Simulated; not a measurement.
## HgO: single point, PBE0-type hybrid with an exact-exchange fraction taken as 1/ε∞ (computed with an electronic-structure code, plane waves, PAW)

Run with:

```bash
dft run input.yaml --threads 4 --pin off --max-ram 8192MiB --backend cpu --events-out ev --progress --plain --runs-dir out
```

input.yaml:

```yaml
crystal:
  lattice:
    - [3.6248094583, 0.0, 0.0]
    - [-1.8124047292, 3.1391770748, 0.0]
    - [0.0, 0.0, 8.787548464]
  atoms:
    - { symbol: Hg, position: [0.2389921297, 0.2389921297, 0.5] }
    - { symbol: Hg, position: [0.0, 0.7610078703, 0.1666666667] }
    - { symbol: Hg, position: [0.7610078703, 0.0, 0.8333333333] }
    - { symbol: O, position: [0.5436798323, 0.5436798323, 0.0] }
    - { symbol: O, position: [0.0, 0.4563201677, 0.6666666667] }
    - { symbol: O, position: [0.4563201677, 0.0, 0.3333333333] }
  host: atoms
basis:
  ecutwfc: 420
  ecutrho_ratio: 4
kpoints:
  mp_grid: { grid: [4, 4, 2] }
hamiltonian:
  xc:
    exchange: pbe
    correlation: pbe
    exx: { coeff: inverse_dielectric }
scf:
  occupations: { method: gaussian, width: 0.05 }
  n_extra_bands: 17
output:
  forces: true
  stress: true
  eigenvalues: true
  populations: true
  dos: { projected: true, de: 0.02 }
  write_density: true
  write_potential: true
  elf: true
  volumetric_format: npy
```

**Question.** What does this run give?

**Answer.** gap on the mesh 2.54 eV; pressure 0.3 GPa; exact-exchange fraction 0.166.

Output (shortened):

```
scf.n_extra_bands = 17 over 39 filled bands (N_el = 78.0): the run solves 56 bands
the fraction of exact exchange is that of a crystal of Hg3O3
Engine: dft, x86_64-unknown-linux-gnu
  a weight of exact exchange comes from the crystal, and the text's number only plans the run
Solving k-mesh 6×6×4 for the fraction of exact exchange
Crystal: 6 atoms, lattice volume = 99.993 Å³
Basis set: ecut = 420 eV, 1949 PW (Γ), exchange–correlation on 50×50×120 points (8 copies of the dense FFT grid, shifted against one another)
Bands: 56, of which v1, the nominal top of the filled ones, is band 39 counted from 1 (38 counted from 0)
Symmetry: 6 space group operations
[…]
hybrid SCF converged: 2 outer / 12 inner (+3 warm-up), last move |dexx| = 5.44e-7 eV, tail = 7.92e-9 eV
Stability not checked: this state was not tested for a lower state beside it, because the functional holds exact exchange (a hybrid, or Hartree-Fock), whose exchange loop this test does not read (fock_operator; see scf.lower_state_search)
Free energy (F): -43137.066626 eV
Frozen-core exchange: fock
Harris-Foulkes:  -43137.066626 eV  (|F-HF|=3.13e-10)
Internal energy: -43137.066626 eV  (E = F + TS)
E sigma→0 (E₀):  -43137.066626 eV
Fermi energy:    10.512321 eV
--- Forces (eV/Å), atoms counted from 1 ---
  atom   1  Hg    -0.00286199    -0.00495711     0.00000000
  atom   2  Hg    -0.00286199     0.00495711     0.00000000
  atom   3  Hg     0.00572397     0.00000000     0.00000000
  atom   4  O      0.15265530     0.26440674     0.00000000
  atom   5  O      0.15265530    -0.26440674    -0.00000000
  atom   6  O     -0.30531061    -0.00000000     0.00000000
--- Stress (GPa, compression-positive) ---
        0.761819      -0.000000       0.000000
        0.000000       0.761819      -0.000000
        0.000000       0.000000      -0.703067
  P = ⅓ Tr σ = 0.2735 GPa (2.735 kbar)
--- Löwdin populations: 6 sites ---
  site symbol       q [e]
     0     Hg     18.7965
     1     Hg     18.7965
     2     Hg     18.7965
     3      O      7.0470
     4      O      7.0470
     5      O      7.0470
  spilling = 0.006021 (of n_electrons = 78.000000)
```

Time: 41 s on 4 threads of Intel(R) Xeon(R) 6975P-C (Granite Rapids), with other jobs on the host, peak memory 1.6 GiB.

Caveats: spin–orbit coupling is left out; stress loosely converged; the structure was taken from the Materials Project database, whose cells are computed, and wasn't matched to a measured crystal.
